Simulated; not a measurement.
**TiPt: how the settings move a relaxation**

Aim: see which settings change the result for TiPt, by how much, and at what cost.

Program: an electronic-structure code. Level of theory: reference: DFT, PBE, all-electron LAPW, scalar-relativistic. These are calculated values, not measurements.

### 1 The structure to begin with

It takes space group Pm-3m (No. 221, cubic). Conventional cell: a = 3.147 Å, b = 3.147 Å, c = 3.147 Å, α = 90.00°, β = 90.00°, γ = 90.00°. Ti (site symmetry m-3m) is surrounded by 8 Pt at 2.73 Å. Pt (site symmetry m-3m) is surrounded by 8 Ti at 2.73 Å.

Structure file:

```cif
data_structure
_symmetry_space_group_name_H-M 'Pm-3m'
_symmetry_Int_Tables_number 221
_cell_length_a 3.1472
_cell_length_b 3.1472
_cell_length_c 3.1472
_cell_angle_alpha 90.000
_cell_angle_beta 90.000
_cell_angle_gamma 90.000
_cell_volume 31.17
loop_
_atom_site_label
_atom_site_type_symbol
_atom_site_symmetry_multiplicity
_atom_site_Wyckoff_symbol
_atom_site_fract_x
_atom_site_fract_y
_atom_site_fract_z
_atom_site_occupancy
Ti1 Ti 1 b 0.50000 0.50000 0.50000 1
Pt1 Pt 1 a 0.00000 0.00000 0.00000 1
```

### 2 Baseline

input.yaml reads:

```yaml
crystal:
  lattice:
    - [3.1471886123, 0.0, 0.0]
    - [0.0, 3.1471886123, 0.0]
    - [0.0, 0.0, 3.1471886123]
  atoms:
    - { symbol: Ti, position: [0.5, 0.5, 0.5] }
    - { symbol: Pt, position: [0.0, 0.0, 0.0] }
kpoints:
  mp_grid: { grid: [10, 10, 10] }
scf:
  occupations: { method: fermi_dirac, width: 0.05 }
hamiltonian:
  xc: pbe
  pseudopotentials: { kind: all_electron, lapw: { basis_error: 0.001 } }
output:
  forces: true
  stress: true
relax:
  f_tol: 0.005
  max_steps: 80
  cell: {}
```

Run with:

```sh
$ dft run input.yaml --threads 1 --pin off --max-ram 2048MiB --backend cpu --events-out ev --progress --plain --runs-dir out
```

The main lines of its log:

```text
[...]
Basis set: ecut = 279.7507426342644 eV, 341 PW (Γ), exchange–correlation at level 2
[...]
k-points: 56 of 1000
[...]
SCF iter   1: F=—  HF=-524193.202316 eV  |F-HF|=—  |Δ(HF+E_count)|=         —  Δρ=5.54e-2  dr2=1.21e0  ethr=2.24e-3  ⟨swp⟩=2.0  Hψ=11558  notcnv=0
preconditioner: auto → Kerker (q_TF=auto, 2.990 Å⁻¹)  [metal: Δε(μ)=0.025 eV  Ē_g=6.590 eV  σ=0.050 eV  W_gap=0.12  n_scr=18 (ndim 8)  ℏωp=24.9 eV  f_vac=0.000  D(μ)=3.48/eV (n_scr^D=56)]
SCF iter   2: F=—  HF=-524193.271912 eV  |F-HF|=—  |Δ(HF+E_count)|=   6.96e-2  Δρ=5.75e-2  dr2=1.93e0  ethr=2.24e-3  ⟨swp⟩=3.0  Hψ=5601  notcnv=0
[...]
relax step   1: F+E_penalty+E_count = -524192.21536678 eV  Δ(F+E_penalty+E_count) = +0.000e0 eV  max|allowed force component| = 2.892e-30 eV/Å  Δτ_max = 0.0000 Å  P = +6.209 GPa  Ω = 31.172 Å³  (10 SCF iters, accepted)
[...]
Basis set: ecut = 266.83712747661036 eV, 341 PW (Γ), exchange–correlation at level 2
[...]
relax step   2: F+E_penalty+E_count = -524192.20651012 eV  Δ(F+E_penalty+E_count) = +8.857e-3 eV  max|allowed force component| = 9.203e-31 eV/Å  Δτ_max = 0.0000 Å  P = -6.605 GPa  Ω = 33.462 Å³  (9 SCF iters, rejected (line search))
[...]
Basis set: ecut = 273.5314264605689 eV, 341 PW (Γ), exchange–correlation at level 2
[...]
relax step   3: F+E_penalty+E_count = -524192.23405457 eV  Δ(F+E_penalty+E_count) = -1.869e-2 eV  max|allowed force component| = 1.249e-30 eV/Å  Δτ_max = 0.0000 Å  P = -0.406 GPa  Ω = 32.241 Å³  (8 SCF iters, accepted)
[...]
Basis set: ecut = 273.9337377127133 eV, 341 PW (Γ), exchange–correlation at level 2
[...]
relax step   4: F+E_penalty+E_count = -524192.23414512 eV  Δ(F+E_penalty+E_count) = -9.055e-5 eV  max|allowed force component| = 6.574e-31 eV/Å  Δτ_max = 0.0000 Å  P = -0.003 GPa  Ω = 32.170 Å³  (6 SCF iters, accepted)
[...]
SCF iter   1: F=—  HF=-524192.234144 eV  |F-HF|=—  |Δ(HF+E_count)|=         —  Δρ=2.40e-6  dr2=3.72e-9  ethr=9.46e-12  ⟨swp⟩=5.7  Hψ=11123  notcnv=0  reapply=3
[...]
SCF iter   2: F=-524192.234145 eV  HF=-524192.234145 eV  |F-HF|=1.37e-8  |Δ(HF+E_count)|=   6.52e-7  Δρ=2.85e-6  dr2=4.74e-9  ethr=6.96e-12 (applied; sched 6.89e-12)  ⟨swp⟩=3.0  Hψ=5934  notcnv=0
[...]
relax step   5: F+E_penalty+E_count = -524192.23414467 eV  Δ(F+E_penalty+E_count) = +4.465e-7 eV  max|allowed force component| = 7.231e-31 eV/Å  Δτ_max = 0.0000 Å  P = -0.002 GPa  Ω = 32.170 Å³  stress off target by 2.07e-3 GPa  SCF on the basis re-selected at
[...]
SCF converged after 2 iterations
Free energy (F): -524192.234145 eV
[...]
E sigma→0 (E₀):  -524192.223747 eV
[...]
Fermi energy:    21.386415 eV
[...]
  P = ⅓ Tr σ = -0.0021 GPa (-0.021 kbar)
--- Relaxed structure (4 steps of the walk, 3 accepted, 1 SCFs on fresh bases) ---
[...]
```

Wall time 34 s (1 thread of Intel Xeon 6975P-C (Granite Rapids), shared host); peak memory 0.43 GiB.

### 3 Changing settings: lower_state_search off

input.yaml: that of step 2 with these lines changed.

```diff
@@ -12,2 +12,3 @@
   occupations: { method: fermi_dirac, width: 0.05 }
+  lower_state_search: "off"
 hamiltonian:
```

Run with:

```sh
$ dft run input.yaml --threads 1 --pin off --max-ram 2048MiB --backend cpu --events-out ev --progress --plain --runs-dir out
```

Output, shortened:

```text
LAPW: plane waves up to 8.569 Å⁻¹, error target 1.0e-3 eV per atom; small_component_spin mean_spin; Ti in spheres of 1.277 Å, 12 of its electrons in bands, Dirac shells []; Pt in spheres of 1.366 Å, 42 of its electrons in bands, Dirac shells []
[...]
Pseudopotentials: kind: all_electron
Pseudopotential: Ti, LAPW, valence charge 12, Koelling and Harmon's equation, gaussian nucleus
Pseudopotential: Pt, LAPW, valence charge 42, Koelling and Harmon's equation, gaussian nucleus
Functional definition: PBE
[...]
Crystal: 2 atoms, lattice volume = 31.172 Å³
Basis set: ecut = 279.7507426342644 eV, 341 PW (Γ), exchange–correlation at level 2
Bands: 33, of which v1, the nominal top of the filled ones, is band 27 counted from 1 (26 counted from 0)
Symmetry: 48 space group operations
Space group: Pm-3m (ITA 221), of the structure as read, at distance tolerance 3.1e-5 Å
k-points: 56 of 1000
[...]
SCF iter   1: F=—  HF=-524193.202316 eV  |F-HF|=—  |Δ(HF+E_count)|=         —  Δρ=5.54e-2  dr2=1.21e0  ethr=2.24e-3  ⟨swp⟩=2.0  Hψ=11558  notcnv=0
[...]
relax step   1: F+E_penalty+E_count = -524192.21536678 eV  Δ(F+E_penalty+E_count) = +0.000e0 eV  max|allowed force component| = 2.892e-30 eV/Å  Δτ_max = 0.0000 Å  P = +6.209 GPa  Ω = 31.172 Å³  (10 SCF iters, accepted)
[...]
relax step   4: F+E_penalty+E_count = -524192.23414512 eV  Δ(F+E_penalty+E_count) = -9.055e-5 eV  max|allowed force component| = 6.574e-31 eV/Å  Δτ_max = 0.0000 Å  P = -0.003 GPa  Ω = 32.170 Å³  (6 SCF iters, accepted)
[...]
relax step   5: F+E_penalty+E_count = -524192.23414467 eV  Δ(F+E_penalty+E_count) = +4.465e-7 eV  max|allowed force component| = 7.231e-31 eV/Å  Δτ_max = 0.0000 Å  P = -0.002 GPa  Ω = 32.170 Å³  stress off target by 2.07e-3 GPa  SCF on the basis re-selected at this cell (its energy is not [...]
SCF converged after 2 iterations
Free energy (F): -524192.234145 eV
[...]
E sigma→0 (E₀):  -524192.223747 eV
Entropy (-TS):   -0.020795 eV (-10.398 meV/atom)
Fermi energy:    21.386415 eV
[...]
--- Forces (eV/Å), atoms counted from 1 ---
  atom   1  Ti     0.00000000     0.00000000     0.00000000
  atom   2  Pt    -0.00000000     0.00000000     0.00000000
[...]
--- Stress (GPa, compression-positive) ---
       -0.002069      -0.000000      -0.000000
       -0.000000      -0.002069       0.000000
       -0.000000       0.000000      -0.002069
  P = ⅓ Tr σ = -0.0021 GPa (-0.021 kbar)
--- Relaxed structure (4 steps of the walk, 3 accepted, 1 SCFs on fresh bases) ---
  F+E_penalty+E_count = -524192.23414467 eV   max|allowed force component| = 7.231e-31 eV/Å   (the final SCF, on the basis selected at the relaxed cell)
  cell:  # Å, volume = 32.1704 Å³
    - [3.1804284779554592, 1.925929944387236e-34, -2.5679065925163143e-34]
    - [1.925929944387236e-34, 3.1804284779554592, 0.0]
    - [-1.2839532962581572e-34, 0.0, 3.1804284779554592]
  atoms:
    - { symbol: Ti, position: [0.5, 0.5, 0.5] }
    - { symbol: Pt, position: [7.971670752116304e-49, 5.797578728811858e-49, 1.463023860841312e-98] }
```

It took 34 s on 1 thread of Intel Xeon 6975P-C (Granite Rapids), shared host; peak memory 0.42 GiB.

The changed input (search for lower states) leaves the energy the same to the digits printed.

### 4 Variant: occupations.method cold, occupations.width 0.005, hubbard.sites [{species: Pt, l: d, u_eff: 3.0}], hubbard.double_counting fll

input.yaml: that of step 2 with these lines changed.

```diff
@@ -11,3 +11,3 @@
 scf:
-  occupations: { method: fermi_dirac, width: 0.05 }
+  occupations: { method: cold, width: 0.005 }
 hamiltonian:
@@ -15,2 +15,3 @@
   pseudopotentials: { kind: all_electron, lapw: { basis_error: 0.001 } }
+  hubbard: { sites: [{ species: Pt, l: d, u_eff: 3.0 }], double_counting: fll }
 output:
```

Run with:

```sh
$ dft run input.yaml --threads 1 --pin off --max-ram 2048MiB --backend cpu --events-out ev --progress --plain --runs-dir out
```

Output, shortened:

```text
Ti: projections on atomic orbitals take those of the free atom 1s2 2s2 2p6 3s2 3p6 3d2 4s2, of charge +0.00 (hamiltonian.pseudopotentials.projection_atoms)
Pt: projections on atomic orbitals take those of the free atom 1s2 2s2 2p6 3s2 3p6 3d10 4s2 4p6 4d10 4f14 5s2 5p6 5d9 6s1, of charge +0.00 (hamiltonian.pseudopotentials.projection_atoms)
LAPW: plane waves up to 8.569 Å⁻¹, error target 1.0e-3 eV per atom; small_component_spin mean_spin; Ti in spheres of 1.277 Å, 12 of its electrons in bands, Dirac shells []; Pt in spheres of 1.366 Å, 42 of its electrons in bands, Dirac shells []
[...]
[... 4 set-up lines as earlier in the session ...]
[...]
Crystal: 2 atoms, lattice volume = 31.172 Å³
[...]
--- Forces (eV/Å), atoms counted from 1 ---
  atom   1  Ti    -0.00000000    -0.00000000     0.00000000
  atom   2  Pt    -0.00000000    -0.00000000    -0.00000000
[...]
--- Stress (GPa, compression-positive) ---
       -0.007834       0.000000      -0.000000
        0.000000      -0.007834      -0.000000
       -0.000000      -0.000000      -0.007834
  P = ⅓ Tr σ = -0.0078 GPa (-0.078 kbar)
Occupation matrices written to <dir>
--- Relaxed structure (4 steps of the walk, 3 accepted, 1 SCFs on fresh bases) ---
  F+E_penalty+E_count = -524190.89920916 eV   max|allowed force component| = 7.889e-31 eV/Å   (the final SCF, on the basis selected at the relaxed cell)
  cell:  # Å, volume = 32.5399 Å³
    - [3.1925581176232343, 4.975319023000359e-34, -2.407412430484045e-34]
    - [4.975319023000359e-34, 3.1925581176232343, -6.419766481290786e-35]
    - [-3.6913657267422018e-34, -6.419766481290786e-35, 3.1925581176232343]
  atoms:
    - { symbol: Ti, position: [0.5, 0.5, 0.5] }
    - { symbol: Pt, position: [-3.65755965210328e-99, -1.4493946822029646e-49, 4.5719495651291e-100] }
```

Wall time 44 s (1 thread of Intel Xeon 6975P-C (Granite Rapids), shared host); peak memory 0.46 GiB.

Changing the smearing and Hubbard U moves the energy by +662.3 meV/atom (σ→0 values), and the final volume goes from 32.17 to 32.54 Å³. The U term adds an energy of its own, so the shift says nothing about which run is better.

### 5 Side by side

| run | ending | energy change | pressure (GPa) | gap (eV) | force (eV/Å) | cycles | time |
| --- | --- | --- | --- | --- | --- | --- | --- |
| reference | converged | 0 | 0.0 | 0.00 | 0.00 | 35 | 34 s |
| 1: lower_state_search off | converged | 0.0 meV/atom | 0.0 | 0.00 | 0.00 | 35 | 34 s |
| 2: occupations.method cold, occupations.width 0.005, hubbard.sites [{species: Pt, l: d, u_eff: 3.0}], hubbard.double_counting fll | converged | +662.3 meV/atom (σ→0) (U changed: no physical gain or loss) | 0.0 | 0.00 | 0.00 | 35 | 44 s |

«lower_state_search off» leaves the energy as it was. A changed U is a change of model: its shifts are not errors of convergence.
